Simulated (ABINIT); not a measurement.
# CuPd (Skaergaardite) (Pm-3m) in ABINIT: optical spectrum with PBEsol

Aim: the optical spectrum of CuPd (Skaergaardite) with PBEsol.

Everything below comes from runs of ABINIT 10.8.3 (patched build). Logs are shortened: lines on timing, memory, paths and dates and some standing lists are left out, and cuts for length are marked. The log counts tension as positive stress, the text compression.

**1. The crystal as given**

Symmetry: Pm-3m, No. 221, cubic system. The conventional cell has a = 2.988 Å, b = 2.988 Å, c = 2.988 Å, α = 90.00°, β = 90.00°, γ = 90.00°. Pd (site symmetry m-3m) is surrounded by 8 Cu at 2.59 Å. Around Cu (site symmetry m-3m) lie 8 Pd at 2.59 Å.

**2. Optical spectrum, PBEsol**

File run.abi:

```
# Datasets
ndtset 3

# Pseudopotentials
pp_dirpath "./"
pseudos "Pd.upf, Cu.upf"

# Structure
acell 3*1.0 Angstrom
rprim
     2.9880000000     0.0000000000     0.0000000000
     0.0000000000     2.9880000000     0.0000000000
     0.0000000000     0.0000000000     2.9880000000
ntypat 2
znucl 46 29
natom 2
typat 1 2
xred
            1/2            1/2            1/2
            0.0            0.0            0.0

# Plane-wave basis
ecut 1142.878222 eV

# k points
ngkpt 16 16 16
nshiftk 1
shiftk 0.5 0.5 0.5
istwfk *1

# Exchange and correlation
ixc -116133

# Bands and occupations
occopt 4
tsmear 0.2 eV

# SCF cycle
nstep 80

# Output
iomode 3
prteig 0
prtebands 0

# Dataset 1: ground state
nband1 23
tolvrs1 1.0e-12
prtden1 1
prtwf1 0
kptopt1 1

# Dataset 2: empty bands at fixed density
iscf2 -3
getden2 1
nband2 30
nbdbuf2 4
tolwfr2 1.0e-12
nstep2 120
prtden2 0
kptopt2 1

# Dataset 3: wave functions and velocity matrix elements in the full zone
optdriver3 8
wfk_task3 "wfk_optics_fullbz"
getwfk3 2
nband3 26
kptopt3 1
prtevk3 1
inclvkb3 2
```

File optic.abi:

```
&FILES
 ddkfile_1 = 'runo_DS3_1_EVK.nc',
 ddkfile_2 = 'runo_DS3_2_EVK.nc',
 ddkfile_3 = 'runo_DS3_3_EVK.nc',
 wfkfile = 'runo_DS3_WFK.nc'
/
&PARAMETERS
 broadening = 0.001837,
 domega = 0.002,
 maxomega = 0.8,
 scissor = 0.000000,
 tolerance = 0.002
/
&COMPUTATIONS
 num_lin_comp = 1,
 lin_comp = 11,
 num_nonlin_comp = 0
/
```

Potentials or basis: PseudoDojo NC SR PBEsol v0.4.1 standard.

Command:

```console
> mpirun --bind-to none -np 4 abinit run.abi > log 2>&1
> optic optic.abi > optic.log 2>&1
```

run.abo:

```text
.Version 10.8.3 of ABINIT
 DATASET    1 : space group Pm -3 m (#221); Bravais cP (primitive cubic)
================================================================================
 Values of the parameters that define the memory need for DATASET  1.
     intxc =       0    ionmov =       0      iscf =       7    lmnmax =       6
     lnmax =       6     mgfft =      36  mpssoang =       3    mqgrid =    3001
     natom =       2  nloc_mem =       1    nspden =       1   nspinor =       1
    nsppol =       1      nsym =      48    n1xccc =    2501    ntypat =       2
    occopt =       4   xclevel =       2
       mpw =        2359          nfft =       46656          nkpt =         120
================================================================================
================================================================================
[... 13 lines left out ...]
 DATASET    3 : space group Pm -3 m (#221); Bravais cP (primitive cubic)
================================================================================
 Values of the parameters that define the memory need for DATASET  3.
     intxc =       0    ionmov =       0      iscf =       7    lmnmax =       6
     lnmax =       6     mgfft =      36  mpssoang =       3    mqgrid =    3001
     natom =       2  nloc_mem =       1    nspden =       1   nspinor =       1
    nsppol =       1      nsym =      48    n1xccc =    2501    ntypat =       2
    occopt =       4   xclevel =       2
       mpw =        2359          nfft =       46656          nkpt =         120
================================================================================
================================================================================

--------------------------------------------------------------------------------
------------- Echo of variables that govern the present computation ------------
--------------------------------------------------------------------------------
 -outvars: echo values of preprocessed input variables --------
            acell      1.8897261259E+00  1.8897261259E+00  1.8897261259E+00 Bohr
              amu      1.06420000E+02  6.35460000E+01
             ecut      4.20000000E+01 Hartree
           getden1          0
           getden2          1
           getden3          0
           getwfk1          0
           getwfk2          0
           getwfk3          2
             iscf1          7
             iscf2         -3
             iscf3          7
              ixc     -116133
           jdtset        1    2    3
                       outvar_i_n : Printing only first  50 k-points.
         kptrlatt       16    0    0      0   16    0      0    0   16
          kptrlen      9.03440266E+01
            natom           2
            nband1         23
            nband2         30
            nband3         26
           nbdbuf1          0
           nbdbuf2          4
           nbdbuf3          0
           ndtset           3
            ngfft          36      36      36
             nkpt         120
            nstep1         80
            nstep2        120
            nstep3         80
             nsym          48
[... 307 lines left out ...]
   0.39133    0.39402    0.39402    0.72257    0.72257    0.72347    0.98897    0.98897
   1.02662    1.21105    1.21105    1.21563    1.44021    1.44079
      occupation numbers for kpt#   1
   2.00000    2.00000    2.00000    2.00000    2.00000    2.00000    2.00000    2.00000
   2.00000    2.00000    2.00000    2.00000    2.00000    2.00000    2.00000    2.00000
   2.03458    1.64728    1.64728    0.00000    0.00000    0.00000    0.00000    0.00000
   0.00000    0.00000    0.00000    0.00000    0.00000    0.00000
 prteigrs : prtvol=0 or 1, do not print more k-points.

--- !EnergyTerms
iteration_state     : {dtset: 2, }
comment             : Components of total free energy in Hartree
kinetic             :  1.32513214295928E+02
hartree             :  8.38413732273357E+01
xc                  : -4.36073873242826E+01
Ewald energy        : -2.20674067337848E+02
psp_core            :  9.82560679412737E+00
local_psp           : -2.53855523761695E+02
non_local_psp       : -3.23714414888645E+01
internal            : -3.24328225595300E+02
'-kT*entropy'       :  7.61935319940523E-04
total_energy        : -3.24327463659980E+02
...

--- !EnergyTermsDC
iteration_state     : {dtset: 2, }
comment             : '"Double-counting" decomposition of free energy'
band_energy         : -2.74954242507004E+01
Ewald energy        : -2.20674067337848E+02
psp_core            :  9.82560679412737E+00
xc_dc               : -8.59843407547508E+01
internal            : -3.24328225549172E+02
'-kT*entropy'       :  7.61935319940523E-04
total_energy_dc     : -3.24327463613852E+02
...

================================================================================
== DATASET  3 ==================================================================

--- !DatasetInfo
iteration_state: {dtset: 3, }
dimensions: {natom: 2, nkpt: 120, mband: 26, nsppol: 1, nspinor: 1, nspden: 1, mpw: 2359, }
cutoff_energies: {ecut:  42.0, pawecutdg:  -1.0, }
electrons: {nelect:   3.70000000E+01, charge:   0.00000000E+00, occopt:   4.00000000E+00, tsmear:   7.34986444E-03, }
meta: {optdriver: 8, wfk_task: 7, }
...

 mkfilename : getwfk/=0, take file _WFK from output of DATASET   2.

--------------------------------------------------------------------------------

 Computation of velocity matrix elements (DDK)

 Parameters extracted from the Abinit header:
    ecut:     42.0
    nkpt:    4096
    mband:   30
    nsppol:  1
    nspinor: 1
    useylm:  0
    inclvkb: 2
    bmin: 1, bmax: 30
    Computing diagonal and off-diagonal matrix elements
    Between band index bmin: 1, bmax: 30

== END DATASET(S) ==============================================================
================================================================================

 -outvars: echo values of variables after computation  --------
            acell      1.8897261259E+00  1.8897261259E+00  1.8897261259E+00 Bohr
           etotal1    -3.2432746361E+02
           etotal2    -3.2432746361E+02
           etotal3     0.0000000000E+00
            fcart1    -0.0000000000E+00 -0.0000000000E+00 -0.0000000000E+00
                      -0.0000000000E+00 -0.0000000000E+00 -0.0000000000E+00
            fcart3     0.0000000000E+00  0.0000000000E+00  0.0000000000E+00
                       0.0000000000E+00  0.0000000000E+00  0.0000000000E+00
            rprim      2.9880000000E+00  0.0000000000E+00  0.0000000000E+00
                       0.0000000000E+00  2.9880000000E+00  0.0000000000E+00
                       0.0000000000E+00  0.0000000000E+00  2.9880000000E+00
           strten1     1.9359397090E-04  1.9359397090E-04  1.9359397090E-04
                       0.0000000000E+00  0.0000000000E+00  0.0000000000E+00
           strten3     0.0000000000E+00  0.0000000000E+00  0.0000000000E+00
                       0.0000000000E+00  0.0000000000E+00  0.0000000000E+00
           xangst      1.4940000000E+00  1.4940000000E+00  1.4940000000E+00
                       0.0000000000E+00  0.0000000000E+00  0.0000000000E+00
             xred      5.0000000000E-01  5.0000000000E-01  5.0000000000E-01
                       0.0000000000E+00  0.0000000000E+00  0.0000000000E+00
 Calculation completed.
```

Wall time 6.4 min (4 MPI ranks of Intel Xeon Platinum 8259CL at 2.50GHz (Skylake/Cascade Lake), shared host); peak memory 7.5 GiB.

Results:

```
Free energy : -8825.3999 eV
Pressure    : -5.7 GPa
```

Dielectric function (mean over the directions given):
```
energy (eV)  real part  imaginary part
       0.33      36.47            9.66
       0.76      20.03           42.83
       1.31      22.00           12.85
       1.74      -6.69           23.07
       2.29       0.59            9.83
       2.83      -2.18            9.70
       3.27       0.65            5.76
       3.81      -0.96            8.27
       4.25       1.55            5.03
       4.79       1.13            7.55
       5.33       0.12            5.89
       5.77      -0.35            4.93
       6.31      -0.23            3.85
       6.75       0.46            2.55
       7.29       0.79            2.56
       7.84       1.74            3.01
       8.27       1.36            3.48
       8.82       1.65            2.61
       9.36       1.02            3.66
       9.80       1.20            2.48
      10.34       0.17            2.84
      10.78       1.00            3.47
      11.32      -0.14            2.61
      11.86       0.43            2.83
      12.30       0.06            1.83
      12.84       0.49            2.06
      13.28       0.10            2.10
      13.82       0.70            1.83
      14.37       0.65            1.98
      14.80       0.20            2.04
      15.35       0.49            1.56
      15.89       0.70            1.96
      16.33       0.84            1.60
      16.87       0.71            2.10
      17.31       0.40            1.83
      17.85       0.11            2.71
      18.39      -0.05            1.68
      18.83       0.37            1.66
      19.38       0.43            1.51
      19.92       0.04            1.71
```

Caveat: the intraband (Drude) term is left out; spectra need much finer meshes, so this one isn't converged; independent-particle spectra lack excitons.
